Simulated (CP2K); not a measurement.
Runs of CP2K 2026.2 on BAs. All rows change the cell; the cell of one of them follows. Symmetry: R3m, No. 160, trigonal system. The conventional cell has a = 3.378 Å, b = 3.378 Å, c = 8.439 Å, α = 90.00°, β = 90.00°, γ = 120.00°. Around As (site symmetry 3m) lie 4 B at 2.07 to 2.11 Å. B (site symmetry 3m) has 4 As at 2.07 to 2.11 Å as nearest neighbours. 

| cell | gap on the mesh (eV) | pressure (GPa) | largest force (eV/Å) |
| --- | --- | --- | --- |
| strain_c = 0.02 | (c) | 1.0 | 0.14 |
| strain_c = 0.04 | 1.18 | -1.3 | 0.21 |
| strain_c = 0.06 | 1.15 | -3.2 | 0.23 |
| strain_c = -0.02 | (b) | 6.7 | 0.21 |
| strain_c = 0 | 1.21 | (a) | - |

Alike in all rows: task band structure; level PBE; potentials or basis POTENTIAL_UZH As GTH-PBE-q5, B GTH-PBE-q3; TZVP-MOLOPT-PBE-GTH basis; no spin polarisation; k mesh 10 × 10 × 10; smearing fermi-dirac 0.05 eV.

Q: Fill in the values left out.

A: (a) 3.6; (b) 1.16; (c) 1.20.

Caveats: the basis of atomic orbitals isn't converged, which shifts pressures, moduli and gaps.

A k mesh can miss the band edges, and the runs leave out spin-orbit coupling on As.

Cost: 5 timed runs behind this (PBE band structure; inputs of 2 atoms) needed 22 to 25 s of wall time each (median 23 s), on one thread of Arm Neoverse V2. Launch command: `OMP_NUM_THREADS=1 cp2k.psmp -i bas_bands.inp -o bas_bands.out`. The hosts were shared with other jobs, which can slow a run.
